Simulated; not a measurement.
# InTe (Fm-3m): a series of runs

One crystal, InTe, is run at these levels: PBE; tasks: single point.

Everything below comes from runs of the program. Logs are shortened: lines on timing, memory, paths and dates and some standing lists are left out, and cuts for length are marked.

### 1 The structure

Symmetry: Fm-3m, No. 225, cubic system. Conventional cell: a = 6.160 Å, b = 6.160 Å, c = 6.160 Å, α = 90.00°, β = 90.00°, γ = 90.00°. Te (site symmetry m-3m) is surrounded by 6 In at 3.08 Å. In (site symmetry m-3m) is surrounded by 6 Te at 3.08 Å.

### 2 Single point, PBE

input.yaml

```yaml
crystal:
  lattice:
    - [0.0, 3.08, 3.08]
    - [3.08, 0.0, 3.08]
    - [3.08, 3.08, 0.0]
  atoms:
    - { symbol: Te, position: [0.5, 0.5, 0.5] }
    - { symbol: In, position: [0.0, 0.0, 0.0] }
hamiltonian:
  xc: pbe
  pseudopotentials: { kind: paw }
kpoints:
  mp_grid: { grid: [8, 8, 8] }
scf:
  occupations: { method: gaussian, width: 0.013 }
output:
  forces: true
  stress: true
  eigenvalues: true
  write_density: true
  write_potential: true
  elf: true
  volumetric_format: npy
```

Potentials or basis: built-in PAW.

Launch:

```sh
dft run input.yaml --threads 2 --pin off --max-ram 5632MiB --backend cpu --events-out ev --progress --plain --runs-dir out
```

Log:

```text
Warning: RAYON_NUM_THREADS=2 ignored (pool sized by the plan → 2); use --threads N
Engine: dft, x86_64-unknown-linux-gnu
Pseudopotentials: kind: paw
Pseudopotential: Te, paw, valence charge 16, recommended cutoff 420 eV (normal), Te.paw
Pseudopotential: In, paw, valence charge 13, recommended cutoff 420 eV (normal), In.paw
Functional definition: PBE
  parameter kappa = 0.804
  parameter beta = 0.06672455060314922
  exchange = pbe_x(kappa = kappa, mu = beta*pi^2/3)
  correlation = pbe_c(beta = beta)
Crystal: 2 atoms, lattice volume = 58.436 Å³
Basis set: ecut = 420 eV, 1139 PW (Γ), exchange–correlation on 60×60×60 points (8 copies of the dense FFT grid, shifted against one another)
Bands: 19, of which v1, the nominal top of the filled ones, is band 15 counted from 1 (14 counted from 0)
Symmetry: 48 space group operations
Space group: Fm-3m (ITA 225), of the structure as read, at distance tolerance 3.9e-5 Å
k-points: 29 of 512
Non-local potential: Te, projectors of the file, l = 0: 2, l = 1: 2, l = 2: 2, l = 3: 2
Non-local potential: In, projectors of the file, l = 0: 2, l = 1: 2, l = 2: 2, l = 3: 2
PAW form: soft (Blöchl's): semilocal exchange-correlation on the pseudo side does not see the compensation charge
PAW one-centre angular grid: Te, 590 points (default); XC on 64 Gauss nodes
PAW one-centre angular grid: In, 590 points (default); XC on 64 Gauss nodes
Initial density: superposition of atomic densities (neutral atoms: chi_scale 0, normalization atom), corrected by the library's trained network
Initial wavefunctions: pseudopotential atomic-orbital guess
Functional: x = pbe(κ = 0.804, μ = 0.2195149727645171), c = pbe(β = 0.06672455060314922)
SCF iter   1: F=—  HF=-12578.346152 eV  |F-HF|=—  |Δ(HF+E_count)|=         —  Δρ=8.87e-4  dr2=4.12e-4  ethr=1.77e-3  ⟨swp⟩=6.6  Hψ=2987  notcnv=0
preconditioner: auto → Kerker (q_TF=auto, 2.428 Å⁻¹)  [metal: Δε(μ)=0.007 eV  Ē_g=14.379 eV  σ=0.013 eV  W_gap=0.30  n_scr=14 (ndim 8)  ℏωp=21.2 eV  f_vac=0.009  D(μ)=7.65/eV (n_scr^D=112)]
SCF iter   2: F=—  HF=-12578.344745 eV  |F-HF|=—  |Δ(HF+E_count)|=   1.41e-3  Δρ=5.96e-4  dr2=3.24e-4  ethr=1.42e-6  ⟨swp⟩=2.2  Hψ=1298  notcnv=0  defer=8
SCF iter   3: F=—  HF=-12578.344787 eV  |F-HF|=—  |Δ(HF+E_count)|=   4.24e-5  Δρ=3.03e-4  dr2=9.20e-5  ethr=1.12e-6  ⟨swp⟩=2.1  Hψ=817  notcnv=0  defer=8
SCF iter   4: F=—  HF=-12578.344819 eV  |F-HF|=—  |Δ(HF+E_count)|=   3.23e-5  Δρ=1.38e-4  dr2=1.06e-5  ethr=3.17e-7  ⟨swp⟩=2.0  Hψ=670  notcnv=0  defer=8
SCF iter   5: F=—  HF=-12578.344828 eV  |F-HF|=—  |Δ(HF+E_count)|=   8.35e-6  Δρ=8.71e-5  dr2=2.89e-6  ethr=3.65e-8  ⟨swp⟩=2.0  Hψ=670  notcnv=0  defer=8
SCF iter   6: F=—  HF=-12578.344828 eV  |F-HF|=—  |Δ(HF+E_count)|=   2.03e-8  Δρ=2.78e-5  dr2=3.82e-7  ethr=9.97e-9  ⟨swp⟩=2.0  Hψ=786  notcnv=0  defer=8
SCF iter   7: F=-12578.344828 eV  HF=-12578.344828 eV  |F-HF|=1.84e-8  |Δ(HF+E_count)|=   1.34e-7  Δρ=7.44e-6  dr2=2.58e-8  ethr=3.45e-10  ⟨swp⟩=10.8  Hψ=4098  notcnv=0
SCF 1 converged in 7 iterations: F = -12578.344828 eV  dr2 = 2.58e-8
SCF converged after 7 iterations
Free energy (F): -12578.344828 eV
Harris-Foulkes:  -12578.344828 eV  (|F-HF|=1.84e-8)
Internal energy: -12578.344208 eV  (E = F + TS)
E sigma→0 (E₀):  -12578.344518 eV
Entropy (-TS):   -0.000620 eV (-0.310 meV/atom)
Fermi energy:    10.045872 eV
--- Per-component energies (eV) ---
  E_band       = -276.644996
  E_kinetic    = 422.849892
  E_local      = -2317.904708  (includes V_loc(G=0)·N_el)
  E_nonlocal   = 56.697098
  E_hartree    = 1223.369619
  E_xc         = -340.356482
  E_vxc        = -204.302387  (∫ρ·V_xc dr)
  E_paw        = -8815.658558  (= ΣΔE_a)
  E_vpaw       = -680.715022  (= ΣTr[D̂ρ^β])
  E_aug_tail   = -0.000139  (compensation charges beyond the density's cutoff)
  E_ewald      = -2807.340929
  E_smearing   = -0.000620  (= −TS)
  E_closure    = -0.000000  (closes the sum)
  Σ components = -12578.344828   (vs F -12578.344828, Δ=0.00e0)
--- Forces (eV/Å), atoms counted from 1 ---
  atom   1  Te     0.00000000    -0.00000000     0.00000000
  atom   2  In    -0.00000000     0.00000000     0.00000000
  max |Σ_I F_I| component: 3.76e-29 eV/Å
--- Stress (GPa, compression-positive) ---
        3.049913      -0.000000      -0.000000
        0.000000       3.049913      -0.000000
       -0.000000      -0.000000       3.049913
  P = ⅓ Tr σ = 3.0499 GPa (30.499 kbar)
--- Band table (eV; the first three rows and the last of 29) ---
  k-point 0: bands = ["-27.1200", "-27.1200", "-27.1170", "-27.1170", "-27.1170", "-4.8074", "-4.8074", "-4.7858", "-4.7858", "-4.7858", "-2.7161", "7.7004", "8.2756", "8.2756", "8.2756", "15.2337", "15.2337", "15.2337", "15.4781"]
  k-point 1: bands = ["-27.1200", "-27.1200", "-27.1169", "-27.1169", "-27.1169", "-4.8118", "-4.8118", "-4.7858", "-4.7824", "-4.7824", "-2.5870", "6.2764", "8.2958", "8.2958", "9.5150", "14.1912", "14.3235", "14.3235", "15.5875"]
  k-point 2: bands = ["-27.1199", "-27.1199", "-27.1168", "-27.1165", "-27.1165", "-4.8235", "-4.8235", "-4.7863", "-4.7728", "-4.7728", "-2.2309", "4.6817", "8.3645", "8.3645", "10.5059", "13.0890", "13.0970", "13.0970", "15.9534"]
  k-point 28: bands = ["-27.1203", "-27.1194", "-27.1164", "-27.1164", "-27.1153", "-4.9485", "-4.8169", "-4.7758", "-4.7758", "-4.7436", "-0.9395", "4.4146", "5.4684", "5.4684", "10.2414", "12.4984", "15.2291", "15.2291", "18.0636"]
```

v_z.tsv:

```text
# z_ang	v_es[eV]	v_tot[eV]
# format = dft-planar-average/11
# xc	pbe
# density_cutoff_ev	1680
# datasets	Te=:simpson_from_first_knot:soft	In=:simpson_from_first_knot:soft
# lattice	0.000000000	3.080000000	3.080000000
# lattice	3.080000000	0.000000000	3.080000000
# lattice	3.080000000	3.080000000	0.000000000
# sites	2
# site	52	3.080000000	3.080000000	3.080000000
# site	49	0.000000000	0.000000000	0.000000000
0.000000	4.058837e0	-6.222288e0
0.145193	4.156934e0	-6.089138e0
0.290385	4.452661e0	-5.688852e0
0.435578	4.942929e0	-5.029592e0
0.580770	5.588445e0	-4.166518e0
0.725963	6.302339e0	-3.214562e0
[... 22 lines left out ...]
4.065393	4.452661e0	-5.688852e0
4.210585	4.156934e0	-6.089138e0
```

It took 0.84 s on 2 threads of Intel Xeon 6975P-C (Granite Rapids), shared host; peak memory 0.41 GiB.

What came out:

```
Free energy            : -12578.3448 eV
Pressure               : 3.0 GPa
Band gap on the k mesh : none (metal or under the smearing width)
```

The run has no spin-orbit coupling, so splittings on Te are missing.

### 3 Single point, PBE

input.yaml: that of step 2 with these lines changed.

```diff
@@ -14,3 +14,3 @@
 scf:
-  occupations: { method: gaussian, width: 0.013 }
+  occupations: { method: gaussian, width: 0.014 }
 output:
@@ -19,5 +19 @@
   eigenvalues: true
-  write_density: true
-  write_potential: true
-  elf: true
-  volumetric_format: npy
```

Potentials or basis: built-in PAW.

Launch:

```sh
dft run input.yaml --threads 2 --pin off --max-ram 5632MiB --backend cpu --events-out ev --progress --plain --runs-dir out
```

Run time: 0.62 s. Hardware: 2 threads of Intel Xeon 6975P-C (Granite Rapids), shared host; peak memory 0.41 GiB.

It converged, with:

| Property | Result |
| --- | --- |
| Free energy | -12578.3449 eV |
| Pressure | 3.0 GPa |
| Band gap on the k mesh | none (metal or under the smearing width) |

Levels at points of the mesh, in eV from the Fermi level:
```tsv
k point	band 12	band 13	band 14	band 15	band 16	band 17	band 18	band 19
(0.00, 0.00, 0.00)	-2.35	-1.77	-1.77	-1.77	5.19	5.19	5.19	5.43
(0.00, 0.00, -0.50)	-7.13	-1.52	-1.52	1.00	1.83	1.83	2.00	8.56
(0.00, -0.50, -0.50)	-5.40	-4.14	-3.41	-3.41	2.63	6.78	6.78	7.96
```

The run has no spin-orbit coupling, so splittings on Te are missing.

### 4 Single point, PBE

input.yaml: that of step 3 with these lines changed.

```diff
@@ -14,3 +14,3 @@
 scf:
-  occupations: { method: gaussian, width: 0.014 }
+  occupations: { method: gaussian, width: 0.015 }
 output:
```

Launch:

```sh
dft run input.yaml --threads 2 --pin off --max-ram 5632MiB --backend cpu --events-out ev --progress --plain --runs-dir out
```

It took 0.67 s on 2 threads of Intel Xeon 6975P-C (Granite Rapids), shared host; peak memory 0.41 GiB.

The run converged. Its results:

| Quantity | Value |
| --- | --- |
| Free energy | -12578.3449 eV |
| Pressure | 3.0 GPa |
| Band gap on the k mesh | none (metal or under the smearing width) |

Levels at points of the mesh, in eV from the Fermi level:
| k point | band 12 | band 13 | band 14 | band 15 | band 16 | band 17 | band 18 | band 19 |
| --- | --- | --- | --- | --- | --- | --- | --- | --- |
| (0.00, 0.00, 0.00) | -2.34 | -1.77 | -1.77 | -1.77 | 5.19 | 5.19 | 5.19 | 5.43 |
| (0.00, 0.00, -0.50) | -7.13 | -1.52 | -1.52 | 1.00 | 1.83 | 1.83 | 2.00 | 8.56 |
| (0.00, -0.50, -0.50) | -5.40 | -4.14 | -3.41 | -3.41 | 2.63 | 6.78 | 6.78 | 7.96 |

### 5 Single point, PBE

input.yaml: that of step 4 with these lines changed.

```diff
@@ -14,3 +14,3 @@
 scf:
-  occupations: { method: gaussian, width: 0.015 }
+  occupations: { method: gaussian, width: 0.016 }
 output:
@@ -19 +19,5 @@
   eigenvalues: true
+  write_density: true
+  write_potential: true
+  elf: true
+  volumetric_format: npy
```

Potentials or basis: built-in PAW.

Launch:

```sh
dft run input.yaml --threads 2 --pin off --max-ram 5632MiB --backend cpu --events-out ev --progress --plain --runs-dir out
```

Log:

```text
Warning: RAYON_NUM_THREADS=2 ignored (pool sized by the plan → 2); use --threads N
Engine: dft, x86_64-unknown-linux-gnu
Pseudopotentials: kind: paw
Pseudopotential: Te, paw, valence charge 16, recommended cutoff 420 eV (normal), Te.paw
Pseudopotential: In, paw, valence charge 13, recommended cutoff 420 eV (normal), In.paw
Functional definition: PBE
  parameter kappa = 0.804
  parameter beta = 0.06672455060314922
  exchange = pbe_x(kappa = kappa, mu = beta*pi^2/3)
  correlation = pbe_c(beta = beta)
Crystal: 2 atoms, lattice volume = 58.436 Å³
Basis set: ecut = 420 eV, 1139 PW (Γ), exchange–correlation on 60×60×60 points (8 copies of the dense FFT grid, shifted against one another)
Bands: 19, of which v1, the nominal top of the filled ones, is band 15 counted from 1 (14 counted from 0)
Symmetry: 48 space group operations
Space group: Fm-3m (ITA 225), of the structure as read, at distance tolerance 3.9e-5 Å
k-points: 29 of 512
Non-local potential: Te, projectors of the file, l = 0: 2, l = 1: 2, l = 2: 2, l = 3: 2
Non-local potential: In, projectors of the file, l = 0: 2, l = 1: 2, l = 2: 2, l = 3: 2
PAW form: soft (Blöchl's): semilocal exchange-correlation on the pseudo side does not see the compensation charge
PAW one-centre angular grid: Te, 590 points (default); XC on 64 Gauss nodes
PAW one-centre angular grid: In, 590 points (default); XC on 64 Gauss nodes
Initial density: superposition of atomic densities (neutral atoms: chi_scale 0, normalization atom), corrected by the library's trained network
Initial wavefunctions: pseudopotential atomic-orbital guess
Functional: x = pbe(κ = 0.804, μ = 0.2195149727645171), c = pbe(β = 0.06672455060314922)
SCF iter   1: F=—  HF=-12578.346303 eV  |F-HF|=—  |Δ(HF+E_count)|=         —  Δρ=8.93e-4  dr2=4.23e-4  ethr=1.77e-3  ⟨swp⟩=6.6  Hψ=2987  notcnv=0
preconditioner: auto → Kerker (q_TF=auto, 2.428 Å⁻¹)  [metal: Δε(μ)=0.007 eV  Ē_g=14.379 eV  σ=0.016 eV  W_gap=0.24  n_scr=14 (ndim 8)  ℏωp=21.2 eV  f_vac=0.009  D(μ)=6.30/eV (n_scr^D=64)]
SCF iter   2: F=—  HF=-12578.344893 eV  |F-HF|=—  |Δ(HF+E_count)|=   1.41e-3  Δρ=6.01e-4  dr2=3.31e-4  ethr=1.46e-6  ⟨swp⟩=2.2  Hψ=1270  notcnv=0  defer=3
SCF iter   3: F=—  HF=-12578.344929 eV  |F-HF|=—  |Δ(HF+E_count)|=   3.68e-5  Δρ=3.05e-4  dr2=9.31e-5  ethr=1.14e-6  ⟨swp⟩=2.1  Hψ=816  notcnv=0  defer=3
SCF iter   4: F=—  HF=-12578.344961 eV  |F-HF|=—  |Δ(HF+E_count)|=   3.19e-5  Δρ=1.54e-4  dr2=1.41e-5  ethr=3.21e-7  ⟨swp⟩=2.0  Hψ=664  notcnv=0  defer=3
SCF iter   5: F=—  HF=-12578.344973 eV  |F-HF|=—  |Δ(HF+E_count)|=   1.14e-5  Δρ=9.63e-5  dr2=3.43e-6  ethr=4.87e-8  ⟨swp⟩=2.0  Hψ=669  notcnv=0  defer=3
SCF iter   6: F=—  HF=-12578.344973 eV  |F-HF|=—  |Δ(HF+E_count)|=   2.51e-7  Δρ=3.45e-5  dr2=5.49e-7  ethr=1.18e-8  ⟨swp⟩=2.0  Hψ=789  notcnv=0  defer=3
SCF iter   7: F=-12578.344973 eV  HF=-12578.344973 eV  |F-HF|=3.99e-8  |Δ(HF+E_count)|=   2.10e-7  Δρ=1.01e-5  dr2=4.70e-8  ethr=3.45e-10  ⟨swp⟩=8.5  Hψ=3912  notcnv=0
SCF 1 converged in 7 iterations: F = -12578.344973 eV  dr2 = 4.70e-8
SCF converged after 7 iterations
Free energy (F): -12578.344973 eV
Harris-Foulkes:  -12578.344973 eV  (|F-HF|=3.99e-8)
Internal energy: -12578.344191 eV  (E = F + TS)
E sigma→0 (E₀):  -12578.344582 eV
Entropy (-TS):   -0.000782 eV (-0.391 meV/atom)
Fermi energy:    10.044612 eV
--- Per-component energies (eV) ---
  E_band       = -276.654243
  E_kinetic    = 422.847248
  E_local      = -2317.897567  (includes V_loc(G=0)·N_el)
  E_nonlocal   = 56.698055
  E_hartree    = 1223.364749
  E_xc         = -340.354760
  E_vxc        = -204.300358  (∫ρ·V_xc dr)
  E_paw        = -8815.660848  (= ΣΔE_a)
  E_vpaw       = -680.718635  (= ΣTr[D̂ρ^β])
  E_aug_tail   = -0.000139  (compensation charges beyond the density's cutoff)
  E_ewald      = -2807.340929
  E_smearing   = -0.000782  (= −TS)
  E_closure    = -0.000000  (closes the sum)
  Σ components = -12578.344973   (vs F -12578.344973, Δ=0.00e0)
--- Forces (eV/Å), atoms counted from 1 ---
  atom   1  Te     0.00000000     0.00000000     0.00000000
  atom   2  In    -0.00000000     0.00000000     0.00000000
  max |Σ_I F_I| component: 2.76e-29 eV/Å
--- Stress (GPa, compression-positive) ---
        3.041009       0.000000      -0.000000
       -0.000000       3.041009       0.000000
        0.000000      -0.000000       3.041009
  P = ⅓ Tr σ = 3.0410 GPa (30.410 kbar)
--- Band table (eV; the first three rows and the last of 29) ---
  k-point 0: bands = ["-27.1210", "-27.1210", "-27.1180", "-27.1180", "-27.1180", "-4.8072", "-4.8072", "-4.7855", "-4.7855", "-4.7855", "-2.7164", "7.7004", "8.2753", "8.2753", "8.2753", "15.2337", "15.2337", "15.2337", "15.4781"]
  k-point 1: bands = ["-27.1210", "-27.1210", "-27.1179", "-27.1179", "-27.1179", "-4.8115", "-4.8115", "-4.7855", "-4.7821", "-4.7821", "-2.5873", "6.2762", "8.2955", "8.2955", "9.5149", "14.1911", "14.3235", "14.3235", "15.5875"]
  k-point 2: bands = ["-27.1209", "-27.1209", "-27.1178", "-27.1175", "-27.1175", "-4.8233", "-4.8233", "-4.7860", "-4.7725", "-4.7725", "-2.2312", "4.6816", "8.3642", "8.3642", "10.5057", "13.0890", "13.0970", "13.0970", "15.9534"]
  k-point 28: bands = ["-27.1212", "-27.1204", "-27.1174", "-27.1174", "-27.1163", "-4.9482", "-4.8167", "-4.7755", "-4.7755", "-4.7433", "-0.9400", "4.4147", "5.4683", "5.4683", "10.2411", "12.4985", "15.2290", "15.2290", "18.0635"]
```

v_z.tsv:

```text
# z_ang	v_es[eV]	v_tot[eV]
# format = dft-planar-average/11
# xc	pbe
# density_cutoff_ev	1680
# datasets	Te=:simpson_from_first_knot:soft	In=:simpson_from_first_knot:soft
# lattice	0.000000000	3.080000000	3.080000000
# lattice	3.080000000	0.000000000	3.080000000
# lattice	3.080000000	3.080000000	0.000000000
# sites	2
# site	52	3.080000000	3.080000000	3.080000000
# site	49	0.000000000	0.000000000	0.000000000
0.000000	4.059033e0	-6.222154e0
0.145193	4.157127e0	-6.089007e0
0.290385	4.452846e0	-5.688730e0
0.435578	4.943099e0	-5.029486e0
0.580770	5.588594e0	-4.166436e0
0.725963	6.302459e0	-3.214509e0
[... 22 lines left out ...]
4.065393	4.452846e0	-5.688730e0
4.210585	4.157127e0	-6.089007e0
```

It took 0.79 s on 2 threads of Intel Xeon 6975P-C (Granite Rapids), shared host; peak memory 0.4 GiB.

Results:

```yaml
Free_energy: -12578.3450 eV
Pressure: 3.0 GPa
Band_gap_on_the_k_mesh: none (metal or under the smearing width)
```

(Continued in part 2 of 2.)
